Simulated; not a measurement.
**CdF2: the effect of functional**

The system is CdF2.

```
Cd F
1.0
     0.00000    2.72945    2.72945
     2.72945    0.00000    2.72945
     2.72945    2.72945    0.00000
Cd F
1 2
Direct
  0.00000 0.00000 0.00000
  0.75000 0.75000 0.75000
  0.25000 0.25000 0.25000
```

The cell isn't the ideal one: volume scaled by 1.04.

Alike in all runs:

```yaml
Program: an electronic-structure code
Task: single point
Potentials_or_basis: all-electron LAPW, scalar-relativistic
Cutoff: 284 eV (chosen from the basis error)
Basis_error_allowed: 0.002 eV/atom
k_mesh: 9 × 9 × 9
Occupations: fermi-dirac, width 0.05 eV
Spin: no spin polarisation
```

| functional | gap on the mesh (eV) | pressure (GPa) |
| --- | --- | --- |
| LDA | 2.69 | -9.2 |
| PBEsol | 2.82 | -4.1 |
| r2SCAN | ? | ? |

Question: What does the run with functional r2SCAN give?

Answer: gap on the mesh 3.68 eV; pressure -4.1 GPa.

Caveats: an odd mesh through Γ misses points on the zone boundary, where band edges often lie.

Wall times with 3 atoms in the input: LDA single point, 5.6 s; PBEsol single point, 5.7 s; r2SCAN single point, 7.3 s. They ran on 2 threads of Arm Neoverse V1. This isn't a like-for-like benchmark. The hosts were shared with other jobs. The program was a development build.
